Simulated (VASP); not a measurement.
Runs of VASP 6.6.1 on Si. The structure is cubic, space group Fd-3m (No. 227). The conventional cell has a = 5.444 Å, b = 5.444 Å, c = 5.444 Å, α = 90.00°, β = 90.00°, γ = 90.00°. Around Si (site symmetry -43m) lie 4 Si at 2.36 Å. 

```tsv
task	level	cell	k mesh	cutoff (eV)	smearing	grid for exact exchange (PRECFOCK)	exchange at q = 0	optimiser	mesh quality	gap on the mesh (eV)	pressure (GPa)	relaxed volume (Å³/atom)
single point	r2SCAN	as given	8 × 8 × 8	520	fermi-dirac 0.05 eV	-	-	-	not flagged	0.83	-0.2	-
relaxation of cell and atoms	SCAN	relaxed	8 × 8 × 8	600	gaussian 0.05 eV	-	-	-	not flagged	(b)	0.0	19.99
relaxation of cell and atoms	r2SCANh	relaxed	4 × 4 × 4	600	gaussian 0.05 eV	Fast	truncated	-	coarse	1.39	0.0	(a)
relaxation of the atoms	r2SCAN	atoms relaxed from: atoms moved at random, drawn with an rms of 0.05 Å	8 × 8 × 8	520	gaussian 0.05 eV	-	-	BFGS	not flagged	0.82	-0.2	-
```

Alike in all rows: potentials or basis VASP PAW PBE potentials, release 64 (Si); no spin polarisation.

Task: Fill in the values left out.

Result: (a) 20.13; (b) 0.87.

Caveats: some runs use coarse meshes; the PAW data sets were made with another functional, which shifts forces and pressure a little.

A k mesh can miss the band edges.

Wall-clock times with 2 atoms in the input: r2SCAN single point, 32 s; r2SCANh cell relaxation, 54 s; SCAN cell relaxation, 61 s; r2SCAN relaxation, 13 min. They ran on one MPI rank of Intel Xeon 6975P-C (Granite Rapids). This isn't a like-for-like benchmark. The hosts were shared with other jobs.
